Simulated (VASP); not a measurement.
A run of VASP 6.6.1 is set up as follows.

File INCAR:

```
  PREC = Accurate
  ENCUT = 520
  EDIFF = 1E-7
  ISMEAR = -1
  SIGMA = 0.05
  LREAL = F
  LASPH = T
  NELM = 80
  ALGO = Normal
  ISIF = 2
  LWAVE = F
  LCHARG = F
  LDIPOL = T
  IDIPOL = 3
  DIPOL = 0.5 0.5 0.500
  GGA = PE
  NBANDS = 46
```

File KPOINTS:

```
Automatic mesh
0
Gamma
  9 9 1
```

Contents of POSCAR:

```
Zr5B4
1.0
    3.2880465325      0.0000000000      0.0000000000
   -1.6440232663      2.8475318260      0.0000000000
    0.0000000000      0.0000000000     25.7387150069
Zr B
5 4
Direct
    0.6666666667      0.3333333333      0.2913898381
    0.3333333333      0.6666666667      0.3956949191
    0.0000000000      0.0000000000      0.5000000000
    0.6666666667      0.3333333333      0.6043050809
    0.3333333333      0.6666666667      0.7086101619
    0.0000000000      0.0000000000      0.3435423786
    0.6666666667      0.3333333333      0.4478474595
    0.3333333333      0.6666666667      0.5521525405
    0.0000000000      0.0000000000      0.6564576214
```

Potentials or basis: VASP PAW PBE potentials, release 64 (Zr_sv, B).

Command:

```console
$ cat potpaw_PBE.64/Zr_sv/POTCAR potpaw_PBE.64/B/POTCAR > POTCAR
$ mpirun -np 1 vasp_std > vasp.out
```

What does it give for the band gap on the k mesh?

None (metal or under the smearing width).

Predict the largest force.

1.632 eV/Å.

Forces in eV/Å, atoms in the order of the input:
```
Zr   0.000  0.000 -0.050
Zr   0.000  0.000 -0.529
Zr   0.000  0.000  0.000
Zr   0.000  0.000  0.529
Zr   0.000  0.000  0.050
B    0.000  0.000 -1.632
B    0.000  0.000  0.212
B    0.000  0.000 -0.212
B    0.000  0.000  1.632
```

The PBE single point behind this (9 atoms in its input) took 2.5 min on one MPI rank of Intel Xeon 6975P-C (Granite Rapids). The host was shared with other jobs.
